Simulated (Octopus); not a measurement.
# MgSe under changes of volume

One of the cells (26.170 Å³/atom); the others are scaled copies at fixed shape and fractional positions:

```
CELL_PARAMETERS angstrom
0.00000 2.96893 2.96893
2.96893 0.00000 2.96893
2.96893 2.96893 0.00000
ATOMIC_POSITIONS crystal
Se 0.75000 0.75000 0.75000
Mg 0.00000 0.00000 0.00000
```

The cell comes from a database or a generator and needn't be the stable form of this composition.

| Quantity | Value |
| --- | --- |
| Program | Octopus 16.4 |
| Functional | PBE |
| Potentials or basis | pseudodojo_pbe (PseudoDojo 0.5, PBE) |
| Grid spacing | 0.131 Å |
| k mesh | 8 × 8 × 8 |
| Occupations | fermi-dirac, width 0.05 eV |
| Spin | no spin polarisation |

```csv
volume (Å³/atom),energy over the lowest point (meV/atom),gap on the mesh (eV)
24.600,62.98,2.93
25.123,41.94,2.83
25.646,?,?
26.170,11.55,2.65
26.693,3.11,2.57
27.216,0.00,2.49
27.740,1.62,2.41
```

**Question.** What does the run at 25.646 Å³/atom give?

**Answer.** Energy over the lowest point 24.55 meV/atom; gap on the mesh 2.74 eV.

Worked out: A Birch-Murnaghan fit of order 3 (a polynomial in V^(-2/3)) to the other rows has its minimum at 27.30 Å³/atom with B0 = V·E''(V) = 83 GPa (rough, since the energies scatter). It gives 24.59 meV/atom at 25.646 Å³/atom, against the run's 24.55. A straight line through the other rows of the gap, of slope -4.31 eV per unit of ln V (its deformation potential), gives 2.74 eV, against the run's 2.74.

Energies are extrapolated to zero smearing.

Spin-orbit coupling on Se is left out.

Run times: 7 timed runs behind this (PBE equation of state; inputs of 2 atoms) took 4.3 to 4.5 min of wall time each (median 4.4 min), on one thread of Intel Xeon Platinum 8488C (Sapphire Rapids). Launch command: `OMP_NUM_THREADS=1 octopus > out.log`. The hosts were shared with other jobs.
